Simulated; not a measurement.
The system is SnSb (Stistaite).

```xyz
2
Lattice="2.1534 1.2433 3.5737 -2.1534 1.2433 3.5737 0.0000 -2.4865 3.5737" Properties=species:S:1:pos:R:3 pbc="T T T"
Sb    0.0000    0.0000    5.3606
Sn    0.0000    0.0000    0.0000
```

Program: an electronic-structure code. Alike in all runs: task band structure; potentials or basis built-in PAW; no spin polarisation; cell as given; k mesh 8 × 8 × 8; smearing fermi-dirac 0.05 eV.

Order these runs on this cell by their pressure, lowest first.
A. level RPBE; cutoff (eV) 420
B. level r2SCAN; cutoff (eV) 500
C. level BLYP; cutoff (eV) 420

B (0.3 GPa), A (3.2 GPa), C (6.0 GPa).

Caveats: the PAW data sets come from PBE, with cores solved anew for the run's functional, which leaves a small shift of forces and pressure.

Runs at the PBE level aren't shown here.

Cost: 3 timed runs behind this (inputs of 2 atoms) took 5.1 to 15 s of wall time each, on 2 threads of Intel Xeon at 2.7 GHz. The hosts were shared, so the times are rough. The program was a development build.
